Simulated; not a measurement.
# Comparing deformations in GaN

Level of theory: DFT PBE, scalar-relativistic, plane waves, PAW. Cutoff 420 eV, Γ-centred 12×12×6 k-points, Gaussian smearing of 0.05 eV. No spin polarisation. Energies are free energies at this smearing, counted from the undisturbed cell; pressure is positive in compression.

The undisturbed cell (relaxed at this level):

```
Ga N
1.0
     3.21843    0.00000    0.00000
    -1.60921    2.78724    0.00000
     0.00000    0.00000    5.24303
Ga N
2 2
Direct
  0.33333 0.66667 0.99913
  0.66667 0.33333 0.49913
  0.33333 0.66667 0.37587
  0.66667 0.33333 0.87587
```

The cell is strained by ε times a Voigt pattern (xx, yy, zz, yz, xz, xy; engineering shear) with fractional coordinates fixed. τ = (1/V0) dE/dε comes from the stress tensor. Of each scan, only the three points used here are listed.

| pattern | ε | τ (GPa) |
| --- | --- | --- |
| (1, 1, 0, 0, 0, 0) | -0.0150 | -14.92 |
| (1, 1, 0, 0, 0, 0) | 0.0000 | 0.00 |
| (1, 1, 0, 0, 0, 0) | 0.0150 | 12.91 |
| (0, 0, 1, 0, 0, 0) | -0.0150 | -6.47 |
| (0, 0, 1, 0, 0, 0) | 0.0000 | -0.01 |
| (0, 0, 1, 0, 0, 0) | 0.0150 | 5.63 |
| (1, 0, 0, 0, 0, 0) | -0.0150 | -5.94 |
| (1, 0, 0, 0, 0, 0) | 0.0000 | 0.00 |
| (1, 0, 0, 0, 0, 0) | 0.0150 | 5.29 |
| (0, 0, 0, 0, 0, 1) | -0.0125 | -1.78 |
| (0, 0, 0, 0, 0, 1) | 0.0000 | 0.00 |
| (0, 0, 0, 0, 0, 1) | 0.0125 | 1.78 |

Q: Which constants do the scans give, and which deformation costs least for the same size of strain tensor?

A: The slope dτ/dε at zero (parabola through three points) is pᵀCp: (1, 1, 0, 0, 0, 0) gives C11 + C22 + 2 C12 = 928 GPa; (0, 0, 1, 0, 0, 0) gives C33 = 403 GPa; (1, 0, 0, 0, 0, 0) gives C11 = 374 GPa; (0, 0, 0, 0, 0, 1) gives C66 = 142 GPa. The size of the strain tensor, ε:ε, is ε² times 2.0, 1.0, 1.0, 0.5. Per unit of it the stiffnesses are 464, 403, 374, 285 GPa, so (0, 0, 0, 0, 0, 1) is the softest of these: at ε:ε = (1 %)² the quadratic term costs 1.05 meV/atom against 1.70 for the stiffest. These are clamped-ion values.

Forces appear on the atoms along this scan, and letting them relax would lower the energy and soften the response.

Run times: 42 of the runs behind this (PBE single point; inputs of 4 atoms) took 1.1 to 15 s of wall time each (median 1.5 s), on 1 to 2 threads of various AMD EPYC, Arm Neoverse and Intel Xeon processors. Launch command of the longest: `dft run input.yaml --threads 1 --pin off --max-ram 2560MiB --backend cpu --events-out ev --progress --plain --runs-dir out`. The hosts were shared, so the times are rough. The program was a development build.
